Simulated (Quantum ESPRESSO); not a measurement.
# ZrSe2 (P-3m1) in Quantum ESPRESSO: notebook

One crystal, ZrSe2, is run at these levels: LDA; tasks: phonons, phonon dispersion, Wannier functions, phonons and Raman activities.

Program: Quantum ESPRESSO 7.5. These are calculated values, not measurements. Logs are shortened: lines on timing, memory, paths and dates and some standing lists are left out, and cuts for length are marked.

**The experiment to reproduce.**

“Stress-Tuned Optical Transitions in Layered 1T-MX2 (M= Hf, Zr, Sn; X= S, Se) Crystals”, 2022, arxiv:2210.12074 quotes, for a bulk crystal of ZrSe2: band gap 1.2 eV (indirect).

The runs below are set against these values where they give the same quantity.

**1. The structure**

The structure is trigonal, space group P-3m1 (No. 164). The conventional cell has a = 3.798 Å, b = 3.798 Å, c = 6.192 Å, α = 90.00°, β = 90.00°, γ = 120.00°. Zr (site symmetry -3m) has 6 Se at 2.68 Å as nearest neighbours. Se (site symmetry 3m) has 3 Zr at 2.68 Å as nearest neighbours.

**2. Phonons, LDA**

Input file pw.in:

```
&CONTROL
  calculation = 'scf'
  prefix = 'pwscf'
  outdir = './tmp'
  pseudo_dir = './pseudo'
  tprnfor = .true.
  tstress = .true.
  disk_io = 'low'
/
&SYSTEM
  ibrav = 0
  nat = 3
  ntyp = 2
  ecutwfc = 36
  ecutrho = 216
  nbnd = 19
  occupations = 'smearing'
  smearing = 'fd'
  degauss = 0.00367493
/
&ELECTRONS
  conv_thr = 6d-10
  electron_maxstep = 120
  mixing_beta = 0.5
/
ATOMIC_SPECIES
Zr    91.2240 Zr.LDA_PW-JTH.UPF
Se    78.9710 Se.LDA_PW-JTH.UPF
CELL_PARAMETERS angstrom
   3.7980000000    0.0000000000    0.0000000000
  -1.8990000000    3.2891644836    0.0000000000
   0.0000000000    0.0000000000    6.1920000000
ATOMIC_POSITIONS crystal
Zr     0.0000000000    0.0000000000    0.0000000000
Se     0.6666666667    0.3333333333    0.7500000000
Se     0.3333333333    0.6666666667    0.2500000000
K_POINTS automatic
8 8 4 0 0 1
```

Input file relax.in:

```
&CONTROL
  calculation = 'vc-relax'
  prefix = 'pwscf'
  outdir = './tmp'
  pseudo_dir = './pseudo'
  tprnfor = .true.
  tstress = .true.
  disk_io = 'low'
  nstep = 40
  forc_conv_thr = 0.0001
  etot_conv_thr = 1d-06
/
&SYSTEM
  ibrav = 0
  nat = 3
  ntyp = 2
  ecutwfc = 36
  ecutrho = 216
  nbnd = 19
  occupations = 'smearing'
  smearing = 'fd'
  degauss = 0.00367493
/
&ELECTRONS
  conv_thr = 6d-10
  electron_maxstep = 120
  mixing_beta = 0.5
/
&IONS
  ion_dynamics = 'bfgs'
/
&CELL
  cell_dynamics = 'bfgs'
  press = 0
  press_conv_thr = 0.2
/
ATOMIC_SPECIES
Zr    91.2240 Zr.LDA_PW-JTH.UPF
Se    78.9710 Se.LDA_PW-JTH.UPF
CELL_PARAMETERS angstrom
   3.7980000000    0.0000000000    0.0000000000
  -1.8990000000    3.2891644836    0.0000000000
   0.0000000000    0.0000000000    6.1920000000
ATOMIC_POSITIONS crystal
Zr     0.0000000000    0.0000000000    0.0000000000
Se     0.6666666667    0.3333333333    0.7500000000
Se     0.3333333333    0.6666666667    0.2500000000
K_POINTS automatic
8 8 4 0 0 1
```

Input file scf2.in:

```
&CONTROL
  calculation = 'scf'
  prefix = 'pwscf'
  outdir = './tmp'
  pseudo_dir = './pseudo'
  tprnfor = .true.
  tstress = .true.
  disk_io = 'low'
/
&SYSTEM
  ibrav = 0
  nat = 3
  ntyp = 2
  ecutwfc = 36
  ecutrho = 216
  nbnd = 19
  occupations = 'fixed'
/
&ELECTRONS
  conv_thr = 1d-13
  electron_maxstep = 120
  mixing_beta = 0.5
  startingpot = 'file'
  startingwfc = 'file'
/
ATOMIC_SPECIES
Zr    91.2240 Zr.LDA_PW-JTH.UPF
Se    78.9710 Se.LDA_PW-JTH.UPF
CELL_PARAMETERS angstrom
   3.6914694838    0.0000000000    0.0000000000
  -1.8457347419    3.1969063503    0.0000000000
   0.0000000000    0.0000000000    5.9588932721
ATOMIC_POSITIONS crystal
Zr     0.0000000000    0.0000000000    0.0000000000
Se     0.6666666667    0.3333333333    0.7340805244
Se     0.3333333333    0.6666666667    0.2659194756
K_POINTS automatic
8 8 4 0 0 1
```

Input file ph.in:

```
phonons of ZrSe2
&INPUTPH
  prefix = 'pwscf'
  outdir = './tmp'
  tr2_ph = 1d-16
  fildyn = 'dyn'
  niter_ph = 60
  alpha_mix(1) = 0.7
  epsil = .true.
/
0.0000000000 0.0000000000 0.0000000000
```

Input file dynmat.in:

```
&INPUT
  fildyn = 'dyn'
  asr = 'crystal'
  lperm = .true.
  filout = 'dynmat.disp'
  fileig = 'dynmat.eig'
/
```

Input file dynmat_lo.in:

```
&INPUT
  fildyn = 'dyn'
  asr = 'crystal'
  filout = 'dynmat_lo.disp'
  fileig = 'dynmat_lo.eig'
  q(1) = 0
  q(2) = 0
  q(3) = 1
/
```

Potentials or basis: JTH 2.0 LDA.

Run with:

```console
> OMP_NUM_THREADS=1 pw.x -in pw.in > pw.out
> OMP_NUM_THREADS=1 pw.x -in relax.in > relax.out
> OMP_NUM_THREADS=1 pw.x -in scf2.in > scf2.out
> OMP_NUM_THREADS=1 ph.x -in ph.in > ph.out
> OMP_NUM_THREADS=1 dynmat.x -in dynmat.in > dynmat.out
> OMP_NUM_THREADS=1 dynmat.x -in dynmat_lo.in > dynmat_lo.out
```

pw.out:

```text
This program is part of the open-source Quantum ESPRESSO suite
     for quantum simulation of materials; please cite
         "P. Giannozzi et al., J. Phys.:Condens. Matter 21 395502 (2009);
         "P. Giannozzi et al., J. Phys.:Condens. Matter 29 465901 (2017);
         "P. Giannozzi et al., J. Chem. Phys. 152 154105 (2020);
     in publications or presentations arising from this work. More details at

     file Zr.LDA_PW-JTH.UPF: wavefunction(s)  5S 5P 4D 0D renormalized
     file Se.LDA_PW-JTH.UPF: wavefunction(s)  0S 4P 0P renormalized
     Message from routine setup:
     using ibrav=0 with symmetry is DISCOURAGED, use correct ibrav instead

     G-vector sticks info
     --------------------
     sticks:   dense  smooth     PW     G-vecs:    dense   smooth      PW
     Sum         769     511    151                27991    15375    2539

     Using Slab Decomposition

     bravais-lattice index     =            0
     lattice parameter (alat)  =       7.1772  a.u.
     unit-cell volume          =     521.9971 (a.u.)^3
     number of atoms/cell      =            3
     number of atomic types    =            2
     number of electrons       =        24.00
     number of Kohn-Sham states=           19
     kinetic-energy cutoff     =      36.0000  Ry
     charge density cutoff     =     216.0000  Ry
     scf convergence threshold =      6.0E-10
     mixing beta               =       0.5000
     number of iterations used =            8  plain     mixing
     Exchange-correlation= SLA PW NOGX NOGC
                           (   1   4   0   0   0   0   0)

     celldm(1)=   7.177180  celldm(2)=   0.000000  celldm(3)=   0.000000
     celldm(4)=   0.000000  celldm(5)=   0.000000  celldm(6)=   0.000000

     crystal axes: (cart. coord. in units of alat)
               a(1) = (   1.000000   0.000000   0.000000 )
               a(2) = (  -0.500000   0.866025   0.000000 )
               a(3) = (   0.000000   0.000000   1.630332 )

     reciprocal axes: (cart. coord. in units 2 pi/alat)
               b(1) = (  1.000000  0.577350 -0.000000 )
               b(2) = (  0.000000  1.154701  0.000000 )
               b(3) = (  0.000000 -0.000000  0.613372 )

     PseudoPot. # 1 for Zr read from file:
     Zr.LDA_PW-JTH.UPF
     Pseudo is Projector augmented-wave + core cor, Zval = 12.0
     Generated using ATOMPAW code
     Shape of augmentation charge: BESSEL
     Using radial grid of 1072 points,  6 beta functions with:
                l(1) =   0
                l(2) =   0
                l(3) =   1
                l(4) =   1
                l(5) =   2
                l(6) =   2
     Q(r) pseudized with 0 coefficients

     PseudoPot. # 2 for Se read from file:
     Se.LDA_PW-JTH.UPF
     Pseudo is Projector augmented-wave + core cor, Zval =  6.0
     Generated using ATOMPAW code
     Shape of augmentation charge: BESSEL
     Using radial grid of 1059 points,  4 beta functions with:
                l(1) =   0
                l(2) =   0
                l(3) =   1
                l(4) =   1
     Q(r) pseudized with 0 coefficients

     atomic species   valence    mass     pseudopotential
     Zr               12.00    91.22400     Zr( 1.00)
     Se                6.00    78.97100     Se( 1.00)

     12 Sym. Ops., with inversion, found

   Cartesian axes

     site n.     atom                  positions (alat units)
         1        Zr     tau(   1) = (   0.0000000   0.0000000   0.0000000  )
         2        Se     tau(   2) = (   0.5000000   0.2886751   1.2227488  )
         3        Se     tau(   3) = (  -0.0000000   0.5773503   0.4075829  )

     number of k points=    30  Fermi-Dirac smearing, width (Ry)=  0.0037
                       cart. coord. in units 2pi/alat
        k(    1) = (   0.0000000   0.0000000   0.0766715), wk =   0.0156250
        k(    2) = (   0.0000000   0.0000000   0.2300145), wk =   0.0156250
        k(    3) = (   0.0000000   0.1443376   0.0766715), wk =   0.0468750
        k(    4) = (   0.0000000   0.1443376   0.2300145), wk =   0.0468750
        k(    5) = (   0.0000000   0.2886751   0.0766715), wk =   0.0468750
        k(    6) = (   0.0000000   0.2886751   0.2300145), wk =   0.0468750
[... 22 lines left out ...]
        k(   29) = (  -0.1250000   0.5051815  -0.0766715), wk =   0.0937500
        k(   30) = (  -0.1250000   0.5051815  -0.2300145), wk =   0.0937500

     Dense  grid:    27991 G-vectors     FFT dimensions: (  36,  36,  60)

     Smooth grid:    15375 G-vectors     FFT dimensions: (  27,  27,  45)

     Check: negative core charge=   -0.000009

     Initial potential from superposition of free atoms

     starting charge      23.9966, renormalised to      24.0000

     negative rho (up, down):  1.360E-04 0.000E+00
     Starting wfcs are   34 randomized atomic wfcs

     Self-consistent Calculation

     iteration #  1     ecut=    36.00 Ry     beta= 0.50
     Davidson diagonalization with overlap
     ethr =  1.00E-02,  avg # of iterations =  3.8

     negative rho (up, down):  8.298E-04 0.000E+00

     total energy              =    -665.21357811 Ry
     estimated scf accuracy    <       0.42702895 Ry

     iteration #  2     ecut=    36.00 Ry     beta= 0.50
     Davidson diagonalization with overlap
     ethr =  1.78E-03,  avg # of iterations =  2.0
[... 78 lines left out ...]
     iteration # 11     ecut=    36.00 Ry     beta= 0.50
     Davidson diagonalization with overlap
     ethr =  2.74E-12,  avg # of iterations =  1.4

     negative rho (up, down):  9.133E-04 0.000E+00

     End of self-consistent calculation

          k = 0.0000 0.0000 0.0767 (  1877 PWs)   bands (ev):

   -42.4317 -20.5293 -20.4217 -20.4217  -6.3249  -5.1448   2.2974   4.1897
     4.1897   6.5651   6.8355   6.8355   7.8950   7.8950   8.5353  11.2878
    11.2878  11.6312  11.9139

          k = 0.0000 0.0000 0.2300 (  1894 PWs)   bands (ev):

   -42.4317 -20.5296 -20.4217 -20.4217  -6.1420  -5.4061   3.0434   4.2225
     4.2225   5.1546   6.7173   6.7173   7.8741   7.8741   8.7619  11.5757
    11.5757  12.2277  13.0575
[... 31 lines left out ...]
          k = 0.0000 0.4330 0.2300 (  1904 PWs)   bands (ev):

   -42.4213 -20.5817 -20.4915 -20.4564  -5.5203  -5.1053   2.4980   3.1607
     4.2955   4.5143   5.8193   6.0365   7.3155   9.2953   9.7029  11.1844
    11.2892  12.4361  12.9134

          k = 0.0000-0.5774 0.0767 (  1916 PWs)   bands (ev):

   -42.4195 -20.6085 -20.4850 -20.4623  -5.3839  -5.0829   2.2655   3.7457
     4.3127   4.3765   4.9491   5.5981   7.3940   9.3678   9.6980  11.7235
    11.8815  12.5611  13.7985

          k = 0.0000-0.5774 0.2300 (  1912 PWs)   bands (ev):

   -42.4195 -20.6084 -20.4851 -20.4623  -5.4482  -5.0042   2.1965   3.3401
     4.2534   4.3693   5.7604   5.8205   7.2605   9.3649   9.6881  11.4643
    11.7594  12.2794  13.1005

          k = 0.1250 0.2165 0.0767 (  1890 PWs)   bands (ev):

   -42.4269 -20.5122 -20.4935 -20.4409  -5.9409  -5.1713   2.8377   3.7766
     4.2493   4.7694   5.5929   6.4739   8.1157   8.5765   9.2038  10.8310
    11.0674  13.6902  14.2175
[... 109 lines left out ...]
          k =-0.1250 0.5052-0.2300 (  1907 PWs)   bands (ev):

   -42.4195 -20.5932 -20.4856 -20.4774  -5.3707  -5.0949   2.4765   3.3108
     4.2791   4.4925   5.1043   5.4878   7.8306   9.2013   9.5565  11.0979
    12.3865  12.5798  13.7562

     the Fermi energy is     7.0330 ev

!    total energy              =    -665.36678658 Ry
     total all-electron energy =      -665.366787 Ry
     estimated scf accuracy    <          1.5E-11 Ry
     smearing contrib. (-TS)   =      -0.00003082 Ry
     internal energy E=F+TS    =    -665.36675576 Ry

     The total energy is F=E-TS. E is the sum of the following terms:
     one-electron contribution =     -46.05985136 Ry
     hartree contribution      =      34.37400462 Ry
     xc contribution           =     -36.94340533 Ry
     ewald contribution        =     -93.03994641 Ry
     one-center paw contrib.   =    -523.69755728 Ry

     convergence has been achieved in  11 iterations

     negative rho (up, down):  9.133E-04 0.000E+00

     Forces acting on atoms (cartesian axes, Ry/au):

     atom    1 type  1   force =     0.00000000    0.00000000    0.00000000
     atom    2 type  2   force =    -0.00000000    0.00000000    0.00318173
     atom    3 type  2   force =     0.00000000   -0.00000000   -0.00318173

     Total force =     0.004500     Total SCF correction =     0.000003

     Computing stress (Cartesian axis) and pressure

     negative rho (up, down):  9.133E-04 0.000E+00
          total   stress  (Ry/bohr**3)                   (kbar)     P=      -32.25
  -0.00026340  -0.00000000   0.00000000          -38.75       -0.00        0.00
   0.00000000  -0.00026340   0.00000000            0.00      -38.75        0.00
  -0.00000000  -0.00000000  -0.00013089           -0.00       -0.00      -19.25

=------------------------------------------------------------------------------=
   JOB DONE.
=------------------------------------------------------------------------------=
```

Wall time 15 min (1 thread of Intel Xeon Platinum 8259CL at 2.50GHz (Skylake/Cascade Lake), shared host); peak memory 0.16 GiB.

Results:

- Free energy: -9052.8401 eV
- Relaxed volume: 23.44 Å³/atom
- Relaxed cell: a = 3.691 Å, b = 3.691 Å, c = 5.959 Å, α = 90.00°, β = 90.00°, γ = 120.00°
- Space group after relaxing (to 0.05 Å): P-3m1 (No. 164)
- Pressure after relaxing: 0.1 GPa
- Largest force after relaxing: 0.015 eV/Å
- Electronic dielectric tensor (diagonal): 25.91, 25.91, 10.86
- Born charges (mean of the diagonal): Zr +6.86; Se -3.55 e
- Highest phonon frequency at Γ, LO-TO splitting left out: 252 cm⁻¹
- Static dielectric tensor (diagonal): 124.64, 124.64, 11.95

Forces in eV/Å, atoms in the order of the input:
```
Zr   0.000  0.000  0.000
Se   0.000  0.000  0.015
Se   0.000  0.000 -0.015
```

Stress tensor (GPa, compression positive):
```
 0.16  0.00  0.00
 0.00  0.16  0.00
 0.00  0.00 -0.09
```

The path:
| step | energy change (eV) | largest force (eV/Å) | pressure (GPa) | volume (Å³) |
| --- | --- | --- | --- | --- |
| 1 | 0.0000 | 0.0818 | -3.22 | 77.35 |
| 2 | -0.0222 | 0.0997 | -1.88 | 76.09 |
| 3 | -0.0378 | 0.2973 | -0.13 | 74.34 |
| 4 | -0.0436 | 0.3085 | 0.35 | 73.59 |
| 5 | -0.0510 | 0.2300 | 0.48 | 72.75 |
| 6 | -0.0553 | 0.0903 | 0.13 | 72.19 |
| 7 | -0.0566 | 0.0323 | -0.13 | 72.09 |
| 8 | -0.0588 | 0.0341 | -0.46 | 71.89 |
| 9 | -0.0616 | 0.0824 | -0.66 | 71.51 |
| 10 | -0.0644 | 0.1035 | -0.66 | 70.90 |
| 11 | -0.0659 | 0.0693 | -0.36 | 70.37 |
| 12 | -0.0663 | 0.0234 | -0.13 | 70.33 |
| 13 | -0.0663 | 0.0001 | -0.01 | 70.33 |
| 14 | -0.0663 | 0.0001 | 0.00 | 70.32 |

Final structure:
```xyz
3
Lattice="3.6915 0.0000 0.0000 -1.8457 3.1969 0.0000 0.0000 0.0000 5.9589" Properties=species:S:1:pos:R:3 pbc="T T T"
Zr    0.0000    0.0000    0.0000
Se    1.8457    1.0656    4.3743
Se    0.0000    2.1313    1.5846
```

Levels at points of the mesh, in eV from the valence-band top:
```tsv
k point	band 8	band 9	band 10	band 11	band 12	band 13	band 14	band 15	band 16	band 17
(0.00, 0.00, 0.12)	-2.71	-2.71	-0.32	0.00	0.00	1.01	1.01	1.49	4.26	4.26
```

Phonon frequencies in cm⁻¹ (negative: imaginary):
```
              q point                     frequencies
(0.000, 0.000, 0.000)  -2 1 1 102 102 147 147 196 252
```

Electronic dielectric tensor:
```
25.91  0.00  0.00
 0.00 25.91  0.00
 0.00  0.00 10.86
```

Born effective charge tensors (e):
atom 1, Zr
```
9.09 0.00 0.00
0.00 9.09 0.00
0.00 0.00 2.39
```
atom 2, Se
```
-4.74  0.00  0.00
 0.00 -4.74  0.00
 0.00  0.00 -1.17
```
atom 3, Se
```
-4.74  0.00  0.00
 0.00 -4.74  0.00
 0.00  0.00 -1.17
```

Optical modes at Γ, degenerate ones joined, polar ones without the macroscopic field:
```tsv
cm⁻¹	components	symmetry	active in	IR intensity, summed ((D/Å)²/amu)
102	2	Eu	IR	67.86
147	2	Eg	Raman	0.00
196	1	A1g	Raman	0.00
252	1	A2u	IR	2.26
```

Zone-centre frequencies without and with the macroscopic field along z (cm⁻¹):
```tsv
	optical modes in rising order
without	102 102 147 147 196 252
with the field	102 102 147 147 196 264
```

Static dielectric tensor, electrons and zone-centre modes:
```
124.64   0.00   0.00
  0.00 124.64   0.00
  0.00   0.00  11.95
```

Caveat: the mesh is thin for the dielectric tensor, Born charges and intensities, which usually come out too large; the cutoff is low for these files, which shifts pressure and relaxed volume; the layers were relaxed without a dispersion term, so their spacing and the soft interlayer modes are unreliable; the shifted mesh misses Γ, where the gap is smaller or closed, so treating the crystal as an insulator may be wrong and the dielectric response too small; the gap on the mesh is small and may close between mesh points, in which case fixed occupations spoil the response; the Born charges break their sum rule by 0.25 e, a sign of too thin a mesh.

(Continued in part 2 of 4.)
